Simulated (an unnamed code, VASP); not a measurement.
Given: the input of a run of VASP 6.6.1 on CuO (Tenorite).

Contents of INCAR:

```
SYSTEM = CuO
PREC = Accurate ; ENCUT = 520
EDIFF = 1E-7 ; ISMEAR = -1
SIGMA = 0.05 ; LREAL = .False.
LASPH = .True. ; NELM = 60
ALGO = Normal ; ISIF = 2
LWAVE = .False. ; LCHARG = .False.
NBANDS = 25
```

KPOINTS

```
regular mesh
0
Gamma
  10 10 5
  0 0 0
```

POSCAR

```
CuO
1.0
    2.3129616560     -1.6902431073      0.0000000000
    2.3129616560      1.6902431073      0.0000000000
   -0.8489238166      0.0000000000      4.9910572484
Cu O
2 2
Direct
    0.4968000000      0.0032000000      0.5000000000
    0.0032000000      0.4968000000      0.0000000000
    0.4056000000      0.5714000000      0.7537000000
    0.5714000000      0.4056000000      0.2537000000
```

Potentials or basis: VASP PAW LDA potentials, release 64 (Cu, O).

Launch:

```console
$ cat potpaw_LDA.64/Cu/POTCAR potpaw_LDA.64/O/POTCAR > POTCAR
$ mpirun -np 1 vasp_std > vasp.out
```

Q: Translate it to the unnamed code. Potentials there: unnamed-code PAW.

A: As run (the cutoff follows the program's own potentials):

Contents of input.yaml:

```yaml
crystal:
  lattice:
    - [2.312961656, -1.6902431073, 0.0]
    - [2.312961656, 1.6902431073, 0.0]
    - [-0.8489238166, 0.0, 4.9910572484]
  atoms:
    - { symbol: Cu, position: [0.4968, 0.0032, 0.5] }
    - { symbol: Cu, position: [0.0032, 0.4968, 0.0] }
    - { symbol: O, position: [0.4056, 0.5714, 0.7537] }
    - { symbol: O, position: [0.5714, 0.4056, 0.2537] }
hamiltonian:
  xc: lda
  pseudopotentials: { kind: paw }
kpoints:
  mp_grid: { grid: [10, 10, 5] }
scf:
  occupations: { method: fermi_dirac, width: 0.05 }
output:
  forces: true
  stress: true
  eigenvalues: true
```

Potentials or basis: unnamed-code PAW.

Command:

```console
$ dft run input.yaml --threads 2 --pin off --max-ram 5632MiB --backend cpu --events-out ev --progress --plain --runs-dir out
```

Both were run:

|  | VASP | unnamed code | unnamed code less VASP |
| --- | --- | --- | --- |
| gap on the k mesh at the Fermi level (eV) | none | none | - |
| pressure (GPa) | -1.4 | -2.3 | -0.93 |
| largest component of the traceless stress (GPa) | 1.59 | 2.07 | +0.479 |
| rms of the force components (eV/Å) | 0.473 | 0.460 | -0.0129 |

Atom by atom the forces differ by 0.029 eV/Å (rms over components). A gap of «none» marks a metal or a gap that the smearing closes. The two sets of potentials don't hold the same shells in valence.

Caveats: the run has no spin polarisation; semilocal functionals often make such compounds metallic where correlation or magnetic order opens a gap, which also shifts bond lengths; the pressure holds a Pulay correction of +1.0 GPa for the finite cutoff (unnamed code); the PAW data sets come from PBE, with cores solved anew for the run's functional, which leaves a small shift of forces and pressure (unnamed code).

How long it took:

|  | VASP | unnamed code |
| --- | --- | --- |
| wall time | not given | 13 s |
| run on | 1 core | 2 threads |
| processor | AMD EPYC 9R45 (Zen 5) | Intel Xeon at 2.5 GHz (Skylake/Cascade Lake) |
| launch command | `mpirun -np 1 vasp_std > vasp.out` | `dft run input.yaml --threads 2 --pin off --max-ram 5632MiB --backend cpu --events-out ev --progress --plain --runs-dir out` |

Each time is that of a single run on a host shared with other jobs, which can slow it. A time includes anything else that the run computed. The unnamed code was a development build.
